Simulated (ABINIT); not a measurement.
Crystal: HgF2.

```
CELL_PARAMETERS angstrom
0.00000 2.77000 2.77000
2.77000 0.00000 2.77000
2.77000 2.77000 0.00000
ATOMIC_POSITIONS crystal
Hg 0.00000 0.00000 0.00000
F 0.75000 0.75000 0.75000
F 0.25000 0.25000 0.25000
```

```yaml
Program: ABINIT 10.8.3 (patched build)
Task: single point
Functional: PBE
Potentials_or_basis: JTH PAW PBE v2.0
Cutoff: 626 eV
k_mesh: 8 × 8 × 8
Occupations: fermi-dirac, width 0.05 eV
Spin: no spin polarisation
```

On this cell: pressure 5.5 GPa; largest force zero by symmetry; band gap on the k mesh 0.91 eV, direct.

The same run follows on a disturbed copy (atoms moved at random, drawn with an rms of 0.05 Å):

```xyz
3
Lattice="0.0000 2.7700 2.7700 2.7700 0.0000 2.7700 2.7700 2.7700 0.0000" Properties=species:S:1:pos:R:3 pbc="T T T"
Hg    0.0065   -0.0483   -0.0473
F     4.1433    4.1625    4.1658
F     1.3875    1.3830    1.4226
```

Question: What does the disturbed cell give?

Answer: The energy moves by +6.5 meV/atom; pressure 5.9 GPa; largest force 0.421 eV/Å; band gap on the k mesh 0.89 eV, direct.

Forces in eV/Å, atoms in the order of the input:
```
Hg  -0.063  0.245  0.336
F    0.021 -0.133 -0.107
F    0.042 -0.112 -0.230
```

Stress tensor (GPa, compression positive):
```
 6.03 -0.16 -0.03
-0.16  5.91  0.23
-0.03  0.23  5.83
```

Caveats: spin-orbit coupling is left out, which moves the levels of the heavy elements.

Timing: of two timed runs behind this (PBE single point; inputs of 3 atoms), the shorter took 32 s of wall time and the longer 4 min, on one thread of Intel Xeon Platinum 8488C (Sapphire Rapids). Launch command: `abinit run.abi > log 2>&1`. The hosts were shared with other jobs.
